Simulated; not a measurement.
GaIr under pressure

Level of theory: DFT PBEsol, scalar-relativistic, plane waves, PAW. Settings: 420 eV plane-wave cutoff, Γ-centred 14×14×14 mesh, Fermi-Dirac smearing of 0.15 eV. No spin polarisation. Phonons by linear response, acoustic sum rule imposed.

Equilibrium structure at this level:
Space group Pm-3m (No. 221). a = 3.020 Å, b = 3.020 Å, c = 3.020 Å, α = 90.00°, β = 90.00°, γ = 90.00°
```json
{"atom": "Ga", "site": "1a", "symmetry": "m-3m", "x": "0.0000", "y": "0.0000", "z": "0.0000"}
{"atom": "Ir", "site": "1b", "symmetry": "m-3m", "x": "0.5000", "y": "0.5000", "z": "0.5000"}
```

In a metal, frequencies and elastic constants depend on the k mesh and the smearing, soft modes and shear constants most. Spin–orbit coupling is left out, which matters for heavy elements.

Question: The cell is relaxed again at 8 and 25 GPa. How do volume, gap and optical modes at Γ (cm⁻¹, counted from the lowest optical one; a degenerate one stands once) change?

Answer:
```csv
,0 GPa,8 GPa,25 GPa
V/V0,1.000,0.970,0.920
gap (eV),0.00,0.00,0.00
mode 1,179,195,223
```

Cost: 3 timed runs behind this (PBEsol phonon) needed 28 to 39 s of wall time each, on one thread of Arm Neoverse V2. Launch command: `dft run input.yaml --threads 1 --pin off --max-ram 3072MiB --backend cpu --events-out ev --progress --plain --runs-dir out`. The hosts were shared with other jobs. The program was a development build.
